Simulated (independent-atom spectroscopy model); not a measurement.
DyCuAs₂: X-ray fluorescence

Material: DyCuAs₂, density 8.404 g/cm³ (from a cell in the Crystallography Open Database). Simulated primary fluorescence of a thick homogeneous sample (Sherman equation, xraylib cascade cross sections); no secondary enhancement or detector response. Only a fixed set of main lines is modelled (Kα, Kβ; from Sc Lℓ, Lη, Lα, Lβ1-4,6,15, Lγ1-3; from Gd Mα and Mβ, which are rough), and Siegbahn partners within 80 eV are merged at their weighted mean. Lines under 1 keV or 0.3 % are left out.

Conditions: 8.048 keV photons, incidence 30°, take-off 60° from the surface.

| energy (keV) | assignment | relative intensity | depth (μm) |
| --- | --- | --- | --- |
| 1.282 | As Lα1,2 | 0.34 | 0.41 |
| 1.291 | Dy Mα1,2 | 0.88 | 0.41 |
| 5.743 | Dy Lℓ | 3.7 | 2.0 |
| 6.491 | Dy Lα1,2 | 100.0 | 2.2 |
| 7.374 | Dy Lβ6 | 1.1 | 2.4 |
| 7.636 | Dy Lβ2,15 | 19.2 | 2.5 |

The depth is the 1/e sampling depth of each line in this geometry.

Q: How do the shares of the listed intensity compare with the atomic fractions?

A: Dy: 99.7 % of the intensity, 25.0 % of the atoms; As: 0.3 % of the intensity, 50.0 % of the atoms. Excitation, fluorescence yield and absorption in the matrix differ from line to line. No peak is listed for Cu (not excited, outside the range or under the cut).
